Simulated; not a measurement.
Wanted: the native input for a run.

```yaml
Task: relaxation of cell and atoms
Functional: PBEsol
Potentials_or_basis: built-in PAW
Cutoff: "420 eV (not typed: the program's choice for these potentials)"
k_mesh: 9 × 9 × 9
Occupations: fermi-dirac, width 0.05 eV
Spin: no spin polarisation
Target_pressure_GPa: 0
```

Hf3Ge:

```
CELL_PARAMETERS angstrom
-2.09397 2.09397 4.63807
2.09397 -2.09397 4.63807
2.09397 2.09397 -4.63807
ATOMIC_POSITIONS crystal
Hf 0.50000 0.50000 0.00000
Hf 0.25000 0.75000 0.50000
Hf 0.75000 0.25000 0.50000
Ge 0.00000 0.00000 0.00000
```

The cell comes from a database or a generator and needn't be the stable form of this composition.

The input as run:

input.yaml

```yaml
crystal:
  lattice:
    - [-2.093974, 2.093974, 4.63807]
    - [2.093974, -2.093974, 4.63807]
    - [2.093974, 2.093974, -4.63807]
  atoms:
    - { symbol: Hf, position: [0.5, 0.5, 0.0] }
    - { symbol: Hf, position: [0.25, 0.75, 0.5] }
    - { symbol: Hf, position: [0.75, 0.25, 0.5] }
    - { symbol: Ge, position: [0.0, 0.0, 0.0] }
hamiltonian:
  xc: pbesol
  pseudopotentials: { kind: paw }
kpoints:
  mp_grid: { grid: [9, 9, 9] }
scf:
  occupations: { method: fermi_dirac, width: 0.05 }
output:
  forces: true
  stress: true
  eigenvalues: true
relax:
  f_tol: 0.01
  max_steps: 40
  cell: { stress_tol: 0.05 }
```

Potentials or basis: built-in PAW.

Command:

```sh
$ dft run input.yaml --threads 2 --pin off --max-ram 5632MiB --backend cpu --events-out ev --progress --plain --runs-dir out
```

It gave:

| Item | Value |
| --- | --- |
| Relaxed volume | 19.52 Å³/atom |
| Relaxed cell | a = 5.430 Å, b = 5.430 Å, c = 5.430 Å, α = 135.30°, β = 135.30°, γ = 65.07° |
| Space group after relaxing (to 0.05 Å) | I4/mmm (No. 139) |
| Energy gained by relaxing | 12.3 meV/atom |
| Ionic steps | 5 |
| Pressure after relaxing | 0.0 GPa |
| Band gap on the k mesh | none (metal or under the smearing width) |

Caveat: the plane-wave basis is chosen anew once the cell has moved, so the energies of steps on either side of that aren't comparable; the PAW data sets come from PBE, with cores solved anew for the run's functional, which leaves a small shift of forces and pressure.

Wall time 69 s on 2 threads of Arm Neoverse V2, on a shared host, peak memory 0.57 GiB.
